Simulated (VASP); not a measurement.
Set up this calculation in VASP 6.6.1, as the native input.

```
Task                   : relaxation of cell and atoms
Functional             : revPBE
Potentials or basis    : VASP PAW PBE potentials, release 64 (Cu, O)
Cutoff                 : 600 eV
k mesh                 : 6 × 6 × 6
Occupations            : fermi-dirac, width 0.05 eV
Spin                   : no spin polarisation
Further INCAR settings : ALGO = Normal; EDIFF = 1e-06; IBRION = 2; EDIFFG = -0.02; NSW = 40; ISIF = 3
```

The structure of Cu2O (Cuprite) lies in POSCAR:

```
Cu2O
1.0
    4.2600000000      0.0000000000      0.0000000000
    0.0000000000      4.2600000000      0.0000000000
    0.0000000000      0.0000000000      4.2600000000
Cu O
4 2
Direct
    0.7500000000      0.2500000000      0.7500000000
    0.7500000000      0.7500000000      0.2500000000
    0.2500000000      0.7500000000      0.7500000000
    0.2500000000      0.2500000000      0.2500000000
    0.5000000000      0.5000000000      0.5000000000
    0.0000000000      0.0000000000      0.0000000000
```

The input as run:

INCAR

```
SYSTEM = Cu2O
PREC = Accurate
ENCUT = 600
EDIFF = 1E-6
ISMEAR = -1
SIGMA = 0.05
LREAL = .FALSE.
LASPH = .TRUE.
NELM = 60
ALGO = Normal
ISIF = 3
LWAVE = .FALSE.
LCHARG = .FALSE.
GGA = RE
IBRION = 2
NSW = 40
EDIFFG = -0.02
```

KPOINTS

```
regular mesh
0
G
  6 6 6
  0 0 0
```

Potentials or basis: VASP PAW PBE potentials, release 64 (Cu, O).

The run is started by

```console
$ cat potpaw_PBE.64/Cu/POTCAR potpaw_PBE.64/O/POTCAR > POTCAR
$ mpirun -np 1 vasp_std > vasp.out
```

Results of the run:

```json
{
 "Relaxed volume": "13.69 Å³/atom",
 "Relaxed cell": "a = 4.347 Å, b = 4.347 Å, c = 4.347 Å, α = 90.00°, β = 90.00°, γ = 90.00°",
 "Space group after relaxing (to 0.05 Å)": "Pn-3m (No. 224)",
 "Energy gained by relaxing": "17.0 meV/atom",
 "Ionic steps": "3",
 "Pressure after relaxing": "0.0 GPa",
 "Band gap on the k mesh": "0.41 eV, direct"
}
```

Caveat: the PAW data sets were made with another functional, which shifts forces and pressure a little.

Wall time 72 s on 1 thread of Intel(R) Xeon(R) 6975P-C (Granite Rapids), with other jobs on the host, peak memory 0.23 GiB.
